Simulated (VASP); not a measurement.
# Find the fault: CO₂, refit of a machine-learned force field

CO₂, Cmce (no. 64), 24 atoms in the cell. LDA, machine-learned force field (refit); PAW potentials O, C (LDA set).

VASP stops with «ERROR: Option for ML_MODE not recognized. Please specify a valid option».

The input:

INCAR:
```
LCHARG = False
LWAVE = False
ML_AFILT2 = 0.002
ML_IALGO_LINREG = 4
ML_LMAX2 = 3
ML_LMLFF = True
ML_MODE = fit
ML_MRB2 = 8
ML_NHYP = 4
ML_SION1 = 0.5
```

KPOINTS:
```
k-points
0
Gamma
  1 1 1
```

POSCAR:
```
CO2
1.0
    5.2718224600     -4.7747562400      0.0000000000
    5.2718224600      4.7747562400      0.0000000000
    0.0000000000      0.0000000000      6.5871749100
O C
16 8
Direct
    0.1532542850      0.3467457150      0.6081566100
    0.1532542850      0.8467457150      0.6081566100
    0.6532542850      0.3467457150      0.6081566100
    0.6532542850      0.8467457150      0.6081566100
    0.3467457150      0.1532542850      0.3918433900
    0.3467457150      0.6532542850      0.3918433900
    0.8467457150      0.1532542850      0.3918433900
    0.8467457150      0.6532542850      0.3918433900
    0.0967457150      0.4032542850      0.1081566100
    0.0967457150      0.9032542850      0.1081566100
    0.5967457150      0.4032542850      0.1081566100
    0.5967457150      0.9032542850      0.1081566100
    0.4032542850      0.0967457150      0.8918433900
    0.4032542850      0.5967457150      0.8918433900
    0.9032542850      0.0967457150      0.8918433900
    0.9032542850      0.5967457150      0.8918433900
    0.2500000000      0.2500000000      0.5000000000
    0.2500000000      0.7500000000      0.5000000000
    0.7500000000      0.2500000000      0.5000000000
    0.7500000000      0.7500000000      0.5000000000
    0.0000000000      0.0000000000      0.0000000000
    0.0000000000      0.5000000000      0.0000000000
    0.5000000000      0.0000000000      0.0000000000
    0.5000000000      0.5000000000      0.0000000000
```

Commands:
```
cat potpaw_LDA.64/O/POTCAR potpaw_LDA.64/C/POTCAR > POTCAR
cp ../ML_AB.train ML_AB
mpirun -np 8 vasp_gam > vasp.out
```

## Answer

Cause: unknown word for ML_MODE.

Changes that mend it:
```
- ML_MODE = fit
+ ML_MODE = refit
```
